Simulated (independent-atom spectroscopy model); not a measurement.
# Photoelectron survey of NdNi₂P₂

Material: NdNi₂P₂, density 7.31 g/cm³ (from a cell in the Crystallography Open Database). Simulated survey. Each area is atoms × Dirac-Hartree-Slater cross section × dipole angular factor (unpolarised light) × TPP-2M mean free path, with flat transmission and tabulated elemental binding energies, so there are no chemical shifts. The TPP-2M gap parameter is set to 0, which shortens the paths if the solid is an insulator. The tabulated P 2p energy lies about 5 eV above that of elemental phosphorus, near the values of phosphates. Listed are full shells bound by more than 14 eV, with kinetic energy above 150 eV and area above 1 % of the strongest (a doublet is listed only if both partners pass the cuts on binding and kinetic energy, and then whole if its stronger partner passes 1 %); Auger lines and the 2s levels of N, O and F are left out, and shallow levels are bands in real solids.

Input settings:

```yaml
task: "xps"
elements: ["Nd", "Ni", "P"]
counts: [1, 2, 2]
density: 7.31   # g/cm^3
photon_energy: 1253.6   # eV
source_analyser_angle: 54.7   # deg
valence_electrons: 39
tpp_gap_parameter: 0.0   # eV
```

Conditions: photon energy 1253.6 eV, 54.7° between source and analyser.

Peaks as binding energy (eV) (assignment, relative intensity): 16.2 (P 3s, 1.6), 21.1 (Nd 5p, 4.8), 37.5 (Nd 5s, 1.6), 66.2 (Ni 3p3/2, 21.5), 68.0 (Ni 3p1/2, 11.1), 110.8 (Ni 3s, 11.7), 120.5 (Nd 4d, 55.8), 135.3 (P 2p3/2, 12.7), 136.2 (P 2p1/2, 6.5), 189.3 (P 2s, 15.6), 224.6 (Nd 4p3/2, 19.3), 243.3 (Nd 4p1/2, 8.9), 319.2 (Nd 4s, 7.3), 852.7 (Ni 2p3/2, 100.0), 870.0 (Ni 2p1/2, 50.0), 980.4 (Nd 3d5/2, 96.6), 1003.3 (Nd 3d3/2, 63.2), 1008.6 (Ni 2s, 23.1).

Problem. How do the shares of the listed intensity compare with the atomic fractions?

Solution. Nd: 50.4 % of the intensity, 20.0 % of the atoms; Ni: 42.5 % of the intensity, 40.0 % of the atoms; P: 7.1 % of the intensity, 40.0 % of the atoms. Subshell cross sections and mean free paths differ from peak to peak.
